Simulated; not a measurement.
# Zr (Im-3m): further runs

One crystal, Zr, is run at these levels: PBEsol; tasks: single point, equation of state.

Everything below comes from runs of the program. Logs are shortened: lines on timing, memory, paths and dates and some standing lists are left out, and cuts for length are marked.

**1. The crystal as given**

Symmetry: Im-3m, No. 229, cubic system. Conventional cell: a = 3.620 Å, b = 3.620 Å, c = 3.620 Å, α = 90.00°, β = 90.00°, γ = 90.00°. Zr (site symmetry m-3m) has 8 Zr at 3.14 Å as nearest neighbours.

This isn't the form of Zr at room conditions, which is hcp.

**2. Single point, PBEsol, 22.30 Å³/atom (volume scaled by 0.94)**

Input file input.yaml:

```yaml
crystal:
  lattice:
    - [-1.7730508568, 1.7730508568, 1.7730508568]
    - [1.7730508568, -1.7730508568, 1.7730508568]
    - [1.7730508568, 1.7730508568, -1.7730508568]
  atoms:
    - { symbol: Zr, position: [0.0, 0.0, 0.0] }
hamiltonian:
  xc: pbesol
  pseudopotentials: { kind: paw }
kpoints:
  mp_grid: { grid: [10, 10, 10] }
scf:
  occupations: { method: fermi_dirac, width: 0.05 }
output:
  forces: true
  stress: true
  eigenvalues: true
```

Potentials or basis: built-in PAW.

On the command line:

```bash
> dft run input.yaml --threads 2 --pin off --max-ram 5632MiB --backend cpu --events-out ev --progress --plain --runs-dir out
```

Log:

```text
Warning: RAYON_NUM_THREADS=2 ignored (pool sized by the plan → 2); use --threads N
Engine: dft, aarch64-unknown-linux-gnu
Pseudopotentials: kind: paw
Pseudopotential: Zr, paw, valence charge 12, recommended cutoff 420 eV (normal), Zr.paw
Functional definition: PBEsol
  exchange = pbesol_x
  correlation = pbesol_c
Crystal: 1 atoms, lattice volume = 22.296 Å³
Basis set: ecut = 420 eV, 429 PW (Γ), exchange–correlation on 48×48×48 points (8 copies of the dense FFT grid, shifted against one another)
Bands: 10, of which v1, the nominal top of the filled ones, is band 6 counted from 1 (5 counted from 0)
Symmetry: 48 space group operations
Space group: Im-3m (ITA 229), of the structure as read, at distance tolerance 2.8e-5 Å
k-points: 47 of 1000
Non-local potential: Zr, projectors of the file, l = 0: 3, l = 1: 2, l = 2: 2, l = 3: 2
PAW form: soft (Blöchl's): semilocal exchange-correlation on the pseudo side does not see the compensation charge
PAW frozen core: Zr, regenerated for the run's functional, and the local potential with it (the file was generated under x = pbe(κ = 0.804, μ = 0.2195149727645171), c = pbe(β = 0.06672455060314922))
PAW one-centre angular grid: Zr, 590 points (default); XC on 64 Gauss nodes
Initial density: superposition of atomic densities (neutral atoms: chi_scale 0, normalization atom), corrected by the library's trained network
Initial wavefunctions: pseudopotential atomic-orbital guess
Functional: x = pbesol(κ = 0.804, μ = 0.12345679012345678), c = pbesol(β = 0.046)
SCF iter   1: F=—  HF=-4128.580519 eV  |F-HF|=—  |Δ(HF+E_count)|=         —  Δρ=3.41e-3  dr2=1.43e-3  ethr=1.77e-3  ⟨swp⟩=5.1  Hψ=2649  notcnv=0
preconditioner: auto → none  [metal: Δε(μ)=0.049 eV  Ē_g=5.144 eV  σ=0.050 eV  W_gap=0.23  n_scr=0 (ndim 8)  ℏωp=15.7 eV  f_vac=0.000  D(μ)=1.66/eV (n_scr^D=18)]
SCF iter   2: F=—  HF=-4128.580041 eV  |F-HF|=—  |Δ(HF+E_count)|=   4.78e-4  Δρ=1.54e-3  dr2=2.68e-4  ethr=1.19e-5  ⟨swp⟩=1.6  Hψ=952  notcnv=0
SCF iter   3: F=—  HF=-4128.580055 eV  |F-HF|=—  |Δ(HF+E_count)|=   1.43e-5  Δρ=1.40e-4  dr2=2.21e-6  ethr=2.24e-6  ⟨swp⟩=1.0  Hψ=470  notcnv=0
SCF iter   4: F=—  HF=-4128.580055 eV  |F-HF|=—  |Δ(HF+E_count)|=   3.60e-7  Δρ=1.02e-5  dr2=8.17e-9  ethr=1.84e-8  ⟨swp⟩=1.6  Hψ=539  notcnv=0
iter 5 did not close the SCF: its close was put off for the readings that it lacked (scf_convergence_deferred on its scf_iter line)
SCF iter   5: F=-4128.580055 eV  HF=-4128.580055 eV  |F-HF|=2.52e-9  |Δ(HF+E_count)|=   4.95e-9  Δρ=3.56e-6  dr2=3.12e-9  ethr=6.81e-11  ⟨swp⟩=2.0  Hψ=754  notcnv=0
SCF iter   6: F=-4128.580055 eV  HF=-4128.580055 eV  |F-HF|=9.64e-11  |Δ(HF+E_count)|=   1.33e-9  Δρ=8.67e-7  dr2=1.26e-10  ethr=2.60e-11  ⟨swp⟩=1.4  Hψ=1418  notcnv=0
SCF 1 converged in 6 iterations: F = -4128.580055 eV  dr2 = 1.26e-10
SCF converged after 6 iterations
Free energy (F): -4128.580055 eV
Harris-Foulkes:  -4128.580055 eV  (|F-HF|=9.64e-11)
Internal energy: -4128.566291 eV  (E = F + TS)
E sigma→0 (E₀):  -4128.573173 eV
Entropy (-TS):   -0.013764 eV (-13.764 meV/atom)
Fermi energy:    14.329237 eV
--- Per-component energies (eV) ---
  E_band       = -88.094510
  E_kinetic    = 333.708026
  E_local      = -608.516630  (includes V_loc(G=0)·N_el)
  E_nonlocal   = 82.802881
  E_hartree    = 188.163146
  E_xc         = -160.453130
  E_vxc        = -190.364260  (∫ρ·V_xc dr)
  E_paw        = -2900.432909  (= ΣΔE_a)
  E_vpaw       = -82.050570  (= ΣTr[D̂ρ^β])
  E_aug_tail   = 0.000023  (compensation charges beyond the density's cutoff)
  E_ewald      = -1064.003419
  E_core_change = 0.165720  (= ΣΔE_core)
  E_smearing   = -0.013764  (= −TS)
  E_closure    = 0.000000  (closes the sum)
  Σ components = -4128.580055   (vs F -4128.580055, Δ=0.00e0)
--- Forces (eV/Å), atoms counted from 1 ---
  atom   1  Zr    -0.00000000     0.00000000     0.00000000
  max |Σ_I F_I| component: 3.39e-32 eV/Å
--- Stress (GPa, compression-positive) ---
       -2.384496      -0.000000       0.000000
       -0.000000      -2.384496      -0.000000
        0.000000       0.000000      -2.384496
  P = ⅓ Tr σ = -2.3845 GPa (-23.845 kbar)
--- Band table (eV; the first three rows and the last of 47) ---
  k-point 0: bands = ["-33.9913", "-11.4624", "-11.4624", "-11.4624", "8.8483", "15.4374", "15.4374", "15.4374", "18.0420", "18.0420"]
  k-point 1: bands = ["-33.9741", "-11.5774", "-11.4972", "-11.4633", "9.2017", "15.2032", "15.3444", "15.7850", "17.7133", "18.0402"]
  k-point 2: bands = ["-33.9288", "-11.8695", "-11.5870", "-11.4658", "10.1199", "14.6613", "14.9377", "16.7897", "17.4796", "18.0943"]
  k-point 46: bands = ["-33.6792", "-12.2272", "-12.2272", "-12.2272", "11.5786", "11.5786", "20.2477", "20.2477", "20.2477", "22.0035"]
```

It took 0.59 s on 2 threads of Arm Neoverse V1, shared host; peak memory 0.27 GiB.

Results:

* Free energy: -4128.5801 eV
* Pressure: -2.4 GPa
* Band gap on the k mesh: none (metal or under the smearing width)

Caveat: the PAW data sets come from PBE, with cores solved anew for the run's functional, which leaves a small shift of forces and pressure.

**3. Single point, PBEsol, 22.77 Å³/atom (volume scaled by 0.96)**

Input file input.yaml:

```yaml
crystal:
  lattice:
    - [-1.7855375418, 1.7855375418, 1.7855375418]
    - [1.7855375418, -1.7855375418, 1.7855375418]
    - [1.7855375418, 1.7855375418, -1.7855375418]
  atoms:
    - { symbol: Zr, position: [0.0, 0.0, 0.0] }
hamiltonian:
  xc: pbesol
  pseudopotentials: { kind: paw }
kpoints:
  mp_grid: { grid: [10, 10, 10] }
scf:
  occupations: { method: fermi_dirac, width: 0.05 }
output:
  forces: true
  stress: true
  eigenvalues: true
  write_density: true
  write_potential: true
  elf: true
  volumetric_format: npy
```

Potentials or basis: built-in PAW.

On the command line:

```bash
> dft run input.yaml --threads 2 --pin off --max-ram 5632MiB --backend cpu --events-out ev --progress --plain --runs-dir out
```

Run time: 0.74 s. Hardware: 2 threads of Arm Neoverse V1, shared host; peak memory 0.27 GiB.

Results (log left out):

* Free energy: -4128.5704 eV
* Pressure: -4.1 GPa
* Band gap on the k mesh: none (metal or under the smearing width)

Caveat: the PAW data sets come from PBE, with cores solved anew for the run's functional, which leaves a small shift of forces and pressure.

**4. Single point, PBEsol, 23.24 Å³/atom (volume scaled by 0.98)**

Input file input.yaml:

```yaml
crystal:
  lattice:
    - [-1.797851983, 1.797851983, 1.797851983]
    - [1.797851983, -1.797851983, 1.797851983]
    - [1.797851983, 1.797851983, -1.797851983]
  atoms:
    - { symbol: Zr, position: [0.0, 0.0, 0.0] }
hamiltonian:
  xc: pbesol
  pseudopotentials: { kind: paw }
kpoints:
  mp_grid: { grid: [10, 10, 10] }
scf:
  occupations: { method: fermi_dirac, width: 0.05 }
output:
  forces: true
  stress: true
  eigenvalues: true
```

On the command line:

```bash
> dft run input.yaml --threads 2 --pin off --max-ram 5632MiB --backend cpu --events-out ev --progress --plain --runs-dir out
```

Run time: 0.59 s. Hardware: 2 threads of Arm Neoverse V1, shared host; peak memory 0.27 GiB.

The run converged. Its results:

```
Free energy            : -4128.5559 eV
Pressure               : -5.6 GPa
Band gap on the k mesh : none (metal or under the smearing width)
```

Caveat: the PAW data sets come from PBE, with cores solved anew for the run's functional, which leaves a small shift of forces and pressure.

**5. Single point, PBEsol, 23.72 Å³/atom**

Edit input.yaml of step 4 so:

```diff
@@ -2,5 +2,5 @@
   lattice:
-    - [-1.797851983, 1.797851983, 1.797851983]
-    - [1.797851983, -1.797851983, 1.797851983]
-    - [1.797851983, 1.797851983, -1.797851983]
+    - [-1.81, 1.81, 1.81]
+    - [1.81, -1.81, 1.81]
+    - [1.81, 1.81, -1.81]
   atoms:
```

On the command line:

```bash
> dft run input.yaml --threads 2 --pin off --max-ram 5632MiB --backend cpu --events-out ev --progress --plain --runs-dir out
```

Run time: 0.59 s. Hardware: 2 threads of Arm Neoverse V1, shared host; peak memory 0.27 GiB.

Results (log left out):

```yaml
Free_energy: -4128.5371 eV
Pressure: -7.0 GPa
Band_gap_on_the_k_mesh: none (metal or under the smearing width)
```

Caveat: the PAW data sets come from PBE, with cores solved anew for the run's functional, which leaves a small shift of forces and pressure.

**6. Single point, PBEsol, 24.19 Å³/atom (volume scaled by 1.02)**

Edit input.yaml of step 5 so:

```diff
@@ -2,5 +2,5 @@
   lattice:
-    - [-1.81, 1.81, 1.81]
-    - [1.81, -1.81, 1.81]
-    - [1.81, 1.81, -1.81]
+    - [-1.8219871043, 1.8219871043, 1.8219871043]
+    - [1.8219871043, -1.8219871043, 1.8219871043]
+    - [1.8219871043, 1.8219871043, -1.8219871043]
   atoms:
@@ -18 +18,5 @@
   eigenvalues: true
+  write_density: true
+  write_potential: true
+  elf: true
+  volumetric_format: npy
```

Potentials or basis: built-in PAW.

On the command line:

```bash
> dft run input.yaml --threads 2 --pin off --max-ram 5632MiB --backend cpu --events-out ev --progress --plain --runs-dir out
```

Run time: 0.74 s. Hardware: 2 threads of Arm Neoverse V1, shared host; peak memory 0.27 GiB.

It converged, with:

* Free energy: -4128.5144 eV
* Pressure: -8.3 GPa
* Band gap on the k mesh: none (metal or under the smearing width)

Caveat: the PAW data sets come from PBE, with cores solved anew for the run's functional, which leaves a small shift of forces and pressure.

**7. Single point, PBEsol, 24.67 Å³/atom (volume scaled by 1.04)**

Input file input.yaml:

```yaml
crystal:
  lattice:
    - [-1.8338185209, 1.8338185209, 1.8338185209]
    - [1.8338185209, -1.8338185209, 1.8338185209]
    - [1.8338185209, 1.8338185209, -1.8338185209]
  atoms:
    - { symbol: Zr, position: [0.0, 0.0, 0.0] }
hamiltonian:
  xc: pbesol
  pseudopotentials: { kind: paw }
kpoints:
  mp_grid: { grid: [10, 10, 10] }
scf:
  occupations: { method: fermi_dirac, width: 0.05 }
output:
  forces: true
  stress: true
  eigenvalues: true
```

On the command line:

```bash
> dft run input.yaml --threads 2 --pin off --max-ram 5632MiB --backend cpu --events-out ev --progress --plain --runs-dir out
```

It took 0.6 s on 2 threads of Arm Neoverse V1, shared host; peak memory 0.27 GiB.

The run converged. Its results:

```yaml
Free_energy: -4128.4879 eV
Pressure: -9.5 GPa
Band_gap_on_the_k_mesh: none (metal or under the smearing width)
```

Caveat: the PAW data sets come from PBE, with cores solved anew for the run's functional, which leaves a small shift of forces and pressure.

**8. Single point, PBEsol, 25.14 Å³/atom (volume scaled by 1.06)**

Input file input.yaml:

```yaml
crystal:
  lattice:
    - [-1.8454992086, 1.8454992086, 1.8454992086]
    - [1.8454992086, -1.8454992086, 1.8454992086]
    - [1.8454992086, 1.8454992086, -1.8454992086]
  atoms:
    - { symbol: Zr, position: [0.0, 0.0, 0.0] }
hamiltonian:
  xc: pbesol
  pseudopotentials: { kind: paw }
kpoints:
  mp_grid: { grid: [10, 10, 10] }
scf:
  occupations: { method: fermi_dirac, width: 0.05 }
output:
  forces: true
  stress: true
  eigenvalues: true
  write_density: true
  write_potential: true
  elf: true
  volumetric_format: npy
```

On the command line:

```bash
> dft run input.yaml --threads 2 --pin off --max-ram 5632MiB --backend cpu --events-out ev --progress --plain --runs-dir out
```

Wall time 0.75 s (2 threads of Arm Neoverse V1, shared host); peak memory 0.28 GiB.

The run converged. Its results:

- Free energy: -4128.4581 eV
- Pressure: -10.6 GPa
- Band gap on the k mesh: none (metal or under the smearing width)

Caveat: the PAW data sets come from PBE, with cores solved anew for the run's functional, which leaves a small shift of forces and pressure.

**9. Equation of state, PBEsol**

Potentials or basis: built-in PAW.

This step only gathers the single runs of the series.

What came out:

- Equilibrium volume: 21.68 Å³/atom (rough: see the caveat)
- Bulk modulus: 90 GPa (rough)

Energy against volume, from the lowest point:
```
volume (Å³/atom)  energy (meV/atom)
          22.296               0.00
          22.770               9.66
          23.245              24.13
          23.719              42.94
          24.193              65.69
          24.668              92.11
          25.142             121.92
```

Caveat: the minimum lies near or beyond the end of the volumes run.
